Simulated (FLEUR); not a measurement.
# TlBr under changes of volume

One of the cells (31.522 Å³/atom); the others are scaled copies at fixed shape and fractional positions:

```
CELL_PARAMETERS angstrom
3.98000 0.00000 0.00000
0.00000 3.98000 0.00000
0.00000 0.00000 3.98000
ATOMIC_POSITIONS crystal
Tl 0.00000 0.00000 0.00000
Br 0.50000 0.50000 0.50000
```

- Program: FLEUR MaX-R8.1 (later development tree)
- Functional: LDA
- Potentials or basis: all-electron
- Basis: FLAPW
- Kmax: 4.1 1/bohr
- k mesh: 7 × 7 × 7
- Occupations: fermi-dirac, width 0.05 eV
- Spin: no spin polarisation

```tsv
volume (Å³/atom)	energy over the lowest point (meV/atom)	gap on the mesh (eV)
29.631	0.00	2.06
30.262	6.52	2.09
31.522	25.03	2.14
32.783	49.33	2.18
33.414	?	?
```

What does the run at 33.414 Å³/atom give?

Energy over the lowest point 63.19 meV/atom; gap on the mesh 2.21 eV.

Worked out: A Birch-Murnaghan fit of order 2 (a polynomial in V^(-2/3)) to the other rows has no minimum within the range. It gives 63.35 meV/atom at 33.414 Å³/atom, against the run's 63.19. A straight line through the other rows of the gap, of slope 1.18 eV per unit of ln V (its deformation potential), extrapolates to 2.21 eV, against the run's 2.21.

Energies are extrapolated to zero smearing.

Caveats: spin-orbit coupling is left out, which as a rule narrows the gap of such compounds by several tenths of an eV; an odd mesh through Γ misses points on the zone boundary, where band edges often lie.

Cost: 5 timed runs behind this (LDA equation of state; inputs of 2 atoms) took 26 to 30 s of wall time each (median 28 s), on one thread of Intel Xeon Platinum 8488C (Sapphire Rapids). Launch command: `inpgen -f crystal.txt -profile fastHighL; fleur_MPI`. The hosts were shared, so the times are rough.
